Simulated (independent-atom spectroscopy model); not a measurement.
Peak areas are calculated for a homogeneous solid (computed cross sections, dipole angular factors, TPP-2M paths, tabulated binding energies of the elements, no chemical shifts). The TPP-2M gap parameter is set to 0, which shortens the paths if the solid is an insulator. At this photon energy non-dipole terms are ignored and TPP-2M is extrapolated. Listed are full shells bound by more than 14 eV, with kinetic energy above 150 eV and area above 1 % of the strongest (a doublet is listed only if both partners pass the cuts on binding and kinetic energy, and then whole if its stronger partner passes 1 %); Auger lines and the 2s levels of N, O and F are left out, and shallow levels are bands in real solids. Conditions: photon energy 9251.7 eV, 54.7° between source and analyser; density 13.544 g/cm³.

Q: Which composition gives this spectrum?

```
binding energy (eV)  relative intensity
               24.1                 2.1
               30.8                 1.3
               49.3                 1.7
               57.2                 5.2
               74.2                 3.2
               83.9                 1.8
               87.6                 1.5
              107.2                 3.3
              160.0                12.3
              308.2                16.0
              335.1                19.0
              343.5                 9.6
              353.2                14.6
              432.4                10.0
              546.3                29.5
              642.7                17.3
              762.1                15.1
             1351.0                32.4
             1392.0                24.2
             1741.0                64.5
             1923.0                37.3
             2128.0                33.9
             2206.0                77.2
             2291.0                58.5
             2743.0               100.0
             3148.0                54.4
             3425.0                40.3
             8071.0                94.4
             8918.0                23.8
```

In this model the signal per atom, relative to the largest, is 0.944 for the peak at 8071.0, 1.00 for the peak at 2743.0.

A. HoAu₂
B. Ho₂Au
C. HoAu₄
D. HoAu

A: D. Assignments: 24.1 Ho 5p3/2, 30.8 Ho 5p1/2, 49.3 Ho 5s, 57.2 Au 5p3/2, 74.2 Au 5p1/2, 83.9 Au 4f7/2, 87.6 Au 4f5/2, 107.2 Au 5s, 160.0 Ho 4d, 308.2 Ho 4p3/2, 335.1 Au 4d5/2, 343.5 Ho 4p1/2, 353.2 Au 4d3/2, 432.4 Ho 4s, 546.3 Au 4p3/2, 642.7 Au 4p1/2, 762.1 Au 4s, 1351.0 Ho 3d5/2, 1392.0 Ho 3d3/2, 1741.0 Ho 3p3/2, 1923.0 Ho 3p1/2, 2128.0 Ho 3s, 2206.0 Au 3d5/2, 2291.0 Au 3d3/2, 2743.0 Au 3p3/2, 3148.0 Au 3p1/2, 3425.0 Au 3s, 8071.0 Ho 2p3/2, 8918.0 Ho 2p1/2. Intensity over signal per atom gives Ho 94.4/0.944 ≈ 100, Au 100.0/1.00 ≈ 100, in the ratio 1 : 1.
